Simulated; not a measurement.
# NiPt under changes of volume

One of the cells (13.423 Å³/atom); the others are scaled copies at fixed shape and fractional positions:

```
Pt Ni
1.0
     1.35360    0.78150    4.22965
    -1.35360    0.78150    4.22965
     0.00000   -1.56300    4.22965
Pt Ni
1 1
Direct
  0.50000 0.50000 0.50000
  0.00000 0.00000 0.00000
```

The cell comes from a database or a generator and needn't be the stable form of this composition.

| Item | Value |
| --- | --- |
| Program | unnamed code |
| Functional | PBEsol |
| Potentials or basis | built-in PAW |
| Cutoff | 420 eV (not typed: the program's choice for these potentials) |
| k mesh | 11 × 11 × 11 |
| Occupations | fermi-dirac, width 0.05 eV |
| Spin | collinear spin, ferromagnetic start |
| Starting moments | [0.0, 1.0] μB |

```csv
volume (Å³/atom),energy over the lowest point (meV/atom),pressure (GPa),moment (μB per cell)
12.617,9.08,8.5,1.00
12.886,0.00,2.6,1.01
13.154,0.25,-2.6,1.02
13.423,8.72,-7.2,1.03
13.691,24.44,-11.3,1.04
13.960,?,?,?
14.228,74.12,-17.9,1.06
```

**Question.** What does the run at 13.960 Å³/atom give?

**Answer.** Energy over the lowest point 46.49 meV/atom; pressure -14.8 GPa; moment 1.05 μB per cell.

Worked out: A Birch-Murnaghan fit of order 3 (a polynomial in V^(-2/3)) to the other rows has its minimum at 13.01 Å³/atom with B0 = V·E''(V) = 254 GPa and B' = 5.2 at fixed shape and positions, which overstates the stiffness. It gives 46.53 meV/atom at 13.960 Å³/atom, against the run's 46.49, and -dE/dV = -14.9 GPa, against -14.8. A straight line through the other rows of the moment, of slope 0.0372 μB per Å³/atom, gives 1.05 μB, against the run's 1.05.

Energies are extrapolated to zero smearing.

Caveats: the PAW data sets come from PBE, with cores solved anew for the run's functional, which leaves a small shift of forces and pressure.

Cost: 7 timed runs behind this (PBEsol single point; inputs of 2 atoms) took 10 to 16 s of wall time each (median 11 s), on one thread of Intel Xeon at 2.3 GHz. Launch command: `dft run input.yaml --threads 1 --pin off --max-ram 3584MiB --backend cpu --events-out ev --progress --plain --runs-dir out`. The hosts were shared, and the program was a development build.
